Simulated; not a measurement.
Input and command of a calculation (plane waves; scalar-relativistic PAW potentials unless the input names others):

```yaml
crystal:
  lattice:
    - [0.0, 3.7934248633, 3.7934248633]
    - [3.7934248633, 0.0, 3.7934248633]
    - [3.7934248633, 3.7934248633, 0.0]
  atoms:
    - { symbol: K, position: [0.25, 0.25, 0.25] }
    - { symbol: K, position: [0.75, 0.75, 0.75] }
    - { symbol: Se, position: [0.0, 0.0, 0.0] }
basis:
  ecutwfc: 420
kpoints:
  mp_grid: { grid: [6, 6, 6] }
hamiltonian:
  x: pbe
scf:
  occupations: { method: gaussian, width: 0.02 }
  max_iter: 50
output:
  forces: true
  eigenvalues: true
  stress: true
```

```bash
dft run input.yaml --threads 1 --pin off --max-ram 2560MiB --backend cpu --events-out ev --progress --plain --runs-dir out
```

Question: Will this input run?

Answer: The program refuses it, because of a misspelt key (the key hamiltonian.xc typed as x). With the key spelt rightly it is accepted.

Abridged log:
```
Error: YAML parse error: error: line 15 column 3: unknown field `x`, expected one of xc, dispersion, noncollinear_xc, pseudopotentials, hubbard, deformation_potential_offset, integrals
  --> <input>:15:3
   |
13 |   mp_grid: { grid: [6, 6, 6] }
14 | hamiltonian:
15 |   x: pbe
   |   ^ unknown field `x`, expected one of xc, dispersion, noncollinear_xc, pseudopotentials, hubbard, deformation_potential_offset, integrals
16 | scf:
17 |   occupations: { method: gaussian, width: 0.02 }
   |
```